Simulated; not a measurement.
**MgCO$_{3}$ at several levels of theory**

One geometry, relaxed with PBE, and single points on it; plane waves with PAW potentials, scalar-relativistic unless the row names spin-orbit coupling. No spin polarisation. Meshes are on the primitive cell of 10 atoms. Gaps are the least over mesh and band path; pressure is positive in compression. Smearing is Gaussian, 0.02 eV.

```cif
data_structure
_symmetry_space_group_name_H-M 'R-3c:H'
_symmetry_Int_Tables_number 167
_cell_length_a 4.6869
_cell_length_b 4.6869
_cell_length_c 15.2218
_cell_angle_alpha 90.000
_cell_angle_beta 90.000
_cell_angle_gamma 120.000
_cell_volume 289.59
loop_
_atom_site_label
_atom_site_type_symbol
_atom_site_symmetry_multiplicity
_atom_site_Wyckoff_symbol
_atom_site_fract_x
_atom_site_fract_y
_atom_site_fract_z
_atom_site_occupancy
Mg1 Mg 6 b 0.00000 0.00000 0.50000 1
C1 C 6 a 0.33333 0.66667 0.41667 1
O1 O 18 e 0.60936 0.66667 0.41667 1
```

```
level cutoff (eV) k mesh gap (eV) pressure (GPa) rough cost with bands (core-min)
  PBE          420   6×6×6      5.02             0.0                               1.6
```

What do r2SCAN, LDA give on the same cell?

```
 level cutoff (eV) k mesh gap (eV) pressure (GPa) rough cost with bands (core-min)
r2SCAN          500   6×6×6      5.72            -5.6                               2.2
   LDA          420   6×6×6      4.84            -9.9                               1.6
```

Hardware used for the timed runs behind this: 2 threads of Arm Neoverse V2. The hosts were shared with other jobs. The program was a development build.
